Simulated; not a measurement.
**Substitutions in Hg**

Computed with DFT PBE, scalar-relativistic, plane waves, PAW. (420 eV cutoff, 14×14×14 k-mesh, Gaussian smearing of 0.10 eV, no spin polarisation)

Starting point, cell and atoms relaxed:

```
CELL_PARAMETERS angstrom
2.33027 -2.04303 -0.06441
2.33027 2.04303 -0.06441
-0.45141 0.00000 3.06724
ATOMIC_POSITIONS crystal
Hg 0.50000 0.50000 0.50000
```

Each substitution replaces an element on all its sites; cell and atoms are then relaxed within the symmetry of the start. The crystals needn't be the stable forms of their compositions. Lengths are those of the primitive cell. Mesh and smearing follow each crystal's size and gap, and all runs are without spin polarisation.

Energies of formation count from the elements' standard states in the same functional (gases as molecules, bromine and mercury as crystals, carbon as graphite, phosphorus as black phosphorus), at zero temperature and without zero-point motion.

Spin-orbit coupling is left out, which matters for the bands and energies of heavy elements.

```tsv
change	formula	V (Å³/atom)	a (Å)	b (Å)	c (Å)	gap (eV)	space group	ΔH_f (eV/atom)
none	Hg	29.09	3.100	3.100	3.100	metal	R-3m (166)	-0.001
Hg→Cd	Cd	22.82	3.238	3.238	3.127	metal	R-3m (166)	0.004
```

Time and hardware: 4 of the runs behind this took 11 s to 3.1 min of wall time each, on one thread (processor not recorded). Launch command of the longest: `dft run input.yaml --threads 1 --pin off --max-ram 1331MiB --backend cpu --events-out ev --progress --plain --runs-dir out`. The program was a development build.
